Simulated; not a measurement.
**TePb under changes of volume**

One of the cells (33.730 Å³/atom); the others are scaled copies at fixed shape and fractional positions:

```
Pb Te
1.0
     0.00000    3.23100    3.23100
     3.23100    0.00000    3.23100
     3.23100    3.23100    0.00000
Pb Te
1 1
Cartesian
  0.0000 0.0000 0.0000
  3.2310 3.2310 3.2310
```

| Property | Result |
| --- | --- |
| Program | unnamed code |
| Functional | r2SCAN |
| Potentials or basis | all-electron LAPW, scalar-relativistic |
| Cutoff | 179 eV (chosen from the basis error) |
| Basis error allowed | 0.001 eV/atom |
| k mesh | 7 × 7 × 7 |
| Occupations | gaussian, width 0.05 eV |
| Spin | collinear spin, ferromagnetic start |
| Starting moments | [0.5, 0.0] μB |

```tsv
volume (Å³/atom)	energy over the lowest point (meV/atom)	pressure (GPa)
31.706	45.17	5.0
32.380	26.92	3.7
33.055	?	?
33.730	5.20	1.5
34.404	0.75	0.6
35.079	0.00	-0.2
35.753	2.58	-1.0
```

Problem. What does the run at 33.055 Å³/atom give?

Solution. Energy over the lowest point 13.77 meV/atom; pressure 2.6 GPa.

Worked out: A Birch-Murnaghan fit of order 3 (a polynomial in V^(-2/3)) to the other rows has its minimum at 34.88 Å³/atom with B0 = V·E''(V) = 42 GPa and B' = 4.5. It gives 13.76 meV/atom at 33.055 Å³/atom, against the run's 13.77, and -dE/dV = 2.6 GPa, against 2.6.

Energies are extrapolated to zero smearing.

Caveats: the starting moments weren't kept.

Cost: 7 timed runs behind this (r2SCAN single point; inputs of 2 atoms) needed 33 to 38 s of wall time each (median 38 s), on one thread of Arm Neoverse V1. Launch command: `dft run input.yaml --threads 1 --pin off --max-ram 2560MiB --backend cpu --events-out ev --progress --plain --runs-dir out`. The hosts were shared with other jobs. The program was a development build.
